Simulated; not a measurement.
# RbCl, one cell by several methods

```yaml
crystal:
  lattice:
    - [3.74200, 0.00000, 0.00000]
    - [0.00000, 3.74200, 0.00000]
    - [0.00000, 0.00000, 3.74200]
  atoms:
    - { symbol: Rb, position: [0.00000, 0.00000, 0.00000] }
    - { symbol: Cl, position: [0.51851, 0.51851, 0.51851] }
```

Atom numbers follow the list: Rb1, Cl2.

The geometry is COD entry 1011313, unchecked; take it as a test cell. The listed cell was then made from it by scaling, straining or moving an atom.

All numbers are computed: DFT, PBE, PAW with the program's default frozen-core files, scalar-relativistic; DFT, PBE, all-electron PAW with datasets made for the crystal, scalar-relativistic; DFT, PBE, all-electron LAPW, scalar-relativistic.

For PAW: a Γ-centred 7×7×7 k mesh, Fermi–Dirac smearing of 0.02 eV, cutoff 420 eV, no spin polarisation. The crystal-made all-electron datasets (AE datasets) take a cutoff of 240 eV at this cell. LAPW targets a basis error of 0.25 meV/atom. The runs share mesh, smearing and spin set-up. Plane-wave (PAW) pressures include the program's estimate of the Pulay term.

Stress and pressure are positive in compression.

The change that made this cell: atom 2 (Cl) moved by (0.0693, 0.0693, 0.0693) Å.

No spin–orbit coupling: at heavy atoms the gradients can be off by tens of per cent for that reason.

```
                             quantity     PAW  AE datasets    LAPW
                       pressure (GPa)    5.63         5.63    5.63
                      stress yz (GPa)    0.13         0.13    0.13
                      stress xz (GPa)    0.13         0.13    0.13
                      stress xy (GPa)    0.13         0.13    0.13
               force on Rb1, x (eV/Å)   0.139        0.139   0.139
               force on Cl2, x (eV/Å)  -0.139       -0.139  -0.139
                        band gap (eV)   5.784        5.784   5.784
field gradient Vzz at Rb1 (10²¹ V/m²)   -0.14        -0.14       –
field gradient Vzz at Cl2 (10²¹ V/m²)   -0.09        -0.09       –
```

Cost: 3 timed runs behind this (inputs of 2 atoms) took 4.9 to 14 s of wall time each, on one thread of Arm Neoverse V2. Launch command: `dft run input.yaml --threads 1 --pin off --max-ram 2048MiB --backend cpu --events-out ev --progress --plain --runs-dir out`. The hosts were shared, so the times are rough. The program was a development build.
